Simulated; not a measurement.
# ZrCu: squeezing one contact

One table from this session's results is given with a row withheld; the runs are named, their logs left out.

Program: an electronic-structure code. Level of theory: DFT PBE, with the methods named in each step. These are calculated values, not measurements.

## The structure to begin with

The structure is cubic, space group Pm-3m (No. 221). Conventional cell: a = 3.253 Å, b = 3.253 Å, c = 3.253 Å, α = 90.00°, β = 90.00°, γ = 90.00°. Zr (site symmetry m-3m) is surrounded by 8 Cu at 2.82 Å. Cu (site symmetry m-3m) has 8 Zr at 2.82 Å as nearest neighbours.

Structure file:

```cif
data_structure
_symmetry_space_group_name_H-M 'Pm-3m'
_symmetry_Int_Tables_number 221
_cell_length_a 3.2527
_cell_length_b 3.2527
_cell_length_c 3.2527
_cell_angle_alpha 90.000
_cell_angle_beta 90.000
_cell_angle_gamma 90.000
_cell_volume 34.41
loop_
_atom_site_label
_atom_site_type_symbol
_atom_site_symmetry_multiplicity
_atom_site_Wyckoff_symbol
_atom_site_fract_x
_atom_site_fract_y
_atom_site_fract_z
_atom_site_occupancy
Zr1 Zr 1 b 0.50000 0.50000 0.50000 1
Cu1 Cu 1 a 0.00000 0.00000 0.00000 1
```

The file gives the conventional cell by its symmetry; the runs use the cell typed in the input.

Atoms are numbered in the order of the input: Zr1, Cu2.

The first run:

Contents of input.yaml:

```yaml
crystal:
  lattice:
    - [3.25266425, 0.0, 0.0]
    - [0.0, 3.25266425, 0.0]
    - [0.0, 0.0, 3.25266425]
  atoms:
    - { symbol: Zr, position: [0.5, 0.5, 0.5] }
    - { symbol: Cu, position: [0.0, 0.0, 0.0] }
kpoints:
  mp_grid: { grid: [9, 9, 9] }
scf:
  occupations: { method: fermi_dirac, width: 0.05 }
hamiltonian:
  xc: pbe
  pseudopotentials: { kind: all_electron, lapw: { basis_error: 0.001 } }
output:
  forces: true
  stress: true
  eigenvalues: true
  populations: true
```

Launch:

```
dft run input.yaml --threads 1 --pin off --max-ram 2048MiB --backend cpu --events-out ev --progress --plain --runs-dir out
```

Among the steps run: The bond as given, LAPW; Shortest bond scaled by 0.94, LAPW; Shortest bond scaled by 0.94, crystal datasets; Shortest bond scaled by 0.88, LAPW; Shortest bond scaled by 0.76, LAPW; Shortest bond scaled by 0.76, crystal datasets; Shortest bond scaled by 0.58, LAPW; Shortest bond scaled by 0.58, crystal datasets.

One of the session's tables, all rows but one given; the rest of the session is left out.

```
             method  length (Å)  force along the bond (eV/Å)  pressure (GPa)  largest force (eV/Å)
               LAPW       1.634                            ?               ?                     ?
               LAPW       2.141                        5.271           18.98                 5.271
               LAPW       2.479                        1.426            5.71                 1.426
               LAPW       2.648                        0.598            2.89                 0.598
               LAPW       2.817                        0.000            2.01                 0.000
                PAW       1.634                       32.020           86.70                32.020
                PAW       2.141                        5.284           19.00                 5.284
                PAW       2.479                        1.427            5.71                 1.427
                PAW       2.648                        0.597            2.88                 0.597
                PAW       2.817                        0.000            2.01                 0.000
PAW (source dft)       1.634                       32.309           87.82                32.309
   crystal datasets       1.634                       31.721           86.42                31.721
   crystal datasets       2.141                        5.272           18.98                 5.272
   crystal datasets       2.648                        0.598            2.89                 0.598
```

Estimate the missing values for LAPW, 1.634.

**Answer.** force along the bond (eV/Å): 31.720; pressure (GPa): 86.42; largest force (eV/Å): 31.720. In the column «force along the bond (eV/Å)» it lies between PAW, 2.141 (5.284) and crystal datasets, 1.634 (31.721).

Caveats from the session: Rows by PAW come from runs of the same series that aren't printed here. Warnings in the runs' records: gradients without spin orbit, crystal datasets made.

Time and hardware: 14 timed runs behind this (inputs of 2 atoms) took 3.6 s to 3.2 min of wall time each (median 19 s), on one thread of Arm Neoverse V1. The hosts were shared, and the program was a development build.
